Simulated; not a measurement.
Defects and dopants in TiO2

Calculated with a plane-wave PAW code (scalar-relativistic, PAW set soft_2), not measured. The host crystal, relaxed (Kohn–Sham gap 2.12 eV):

```cif
data_structure
_symmetry_space_group_name_H-M 'I4_1/amd:1'
_symmetry_Int_Tables_number 141
_cell_length_a 3.7992
_cell_length_b 3.7992
_cell_length_c 9.6977
_cell_angle_alpha 90.000
_cell_angle_beta 90.000
_cell_angle_gamma 90.000
_cell_volume 139.98
loop_
_atom_site_label
_atom_site_type_symbol
_atom_site_symmetry_multiplicity
_atom_site_Wyckoff_symbol
_atom_site_fract_x
_atom_site_fract_y
_atom_site_fract_z
_atom_site_occupancy
Ti1 Ti 4 a 0.00000 0.00000 0.00000 1
O1 O 8 e 0.00000 0.50000 0.45648 1
```

Atoms are relaxed in small periodic supercells at the host's cell. Formation energies are those of the neutral defect, with atoms from and to the elements' standard states and no corrections; they are left out where an element with a U changes, an open 4f shell is known to end too high at times, atoms moved far or the cell holds a carrier in a band. Distances are those to the atoms of the nearest element, out to 1.25 times the shortest (mean and range); atoms of other elements can lie among them. They are left out where the atom moved off its site or the cell is too small to hold the shell. Moments under 0.05 μB aren't shown.

| defect | method | host atoms | formation energy (eV) | nearest element, host → defect (Å) | notes |
| --- | --- | --- | --- | --- | --- |
| H interstitial | PBE | 30 | – | – | e f g |
| Li interstitial | PBE | 30 | – | – | c d e f g h |
| O interstitial | PBE | 30 | 1.38 | – | e f |
| C on a Ti site | PBE | 54 | – | 6 O: 1.96 (1.95 to 2.00) → 1.87 (1.19 to 2.22) | a b |
| Al on a Ti site | PBE | 30 | – | 6 O: 1.96 (1.95 to 2.00) → 1.92 (1.91 to 1.95) | a g |
| Si on a Ti site | PBE | 54 | 1.97 | 6 O: 1.96 (1.95 to 2.00) → 1.84 (1.79 to 1.86) | a |
| P on a Ti site | PBE | 30 | – | ? | a g |
| S on an O site | PBE | 30 | 4.58 | 3 Ti: 1.96 (1.95 to 2.00) → 2.26 (2.24 to 2.31) | a |
| Sc on a Ti site | PBE | 30 | – | 6 O: 1.96 (1.95 to 2.00) → 2.07 (2.04 to 2.14) | a g |

Notes: a, atoms kept the symmetry of the start, so a distorted state could lie lower; b, atoms moved by 0.8 Å or more, so the name tells the start and not the end, and no energy is given; c, bands were filled unevenly over the k points at some point of the run; d, the moment set at the start was not kept; e, one start alone; f, one start site alone, and another structure may lie lower; g, the neutral cell holds a carrier in a band of the host; h, the odd electron ends without a moment, so a state with one unpaired electron may lie lower.

Problem. Fill in the withheld row.

Solution. nearest element, host → defect (Å): 6 O: 1.96 (1.95 to 2.00) → 1.75 (1.73 to 1.76).

Caveats: small cells.

Timing: 37 of the runs behind this took 1.6 s to 7.1 min of wall time each (median 19 s), on 8 threads of various Arm Neoverse processors. Among them: PBE single point (6 runs, 30 to 54 atoms), 1.6 to 9.8 s each; PBE cell relaxation (6 runs, 6 atoms), 10 to 24 s each; PBE phonon run (4 runs), 48 to 66 s each; PBE relaxation (15 runs, 30 to 54 atoms), 19 s to 7.1 min each. Launch command: `dft run input.yaml --threads 8 --pin off --max-ram 16384MiB --backend cpu --events-out ev --progress --plain --runs-dir out`. Each time covers all that its run computed. The machines were shared with other jobs. The program was a development build.
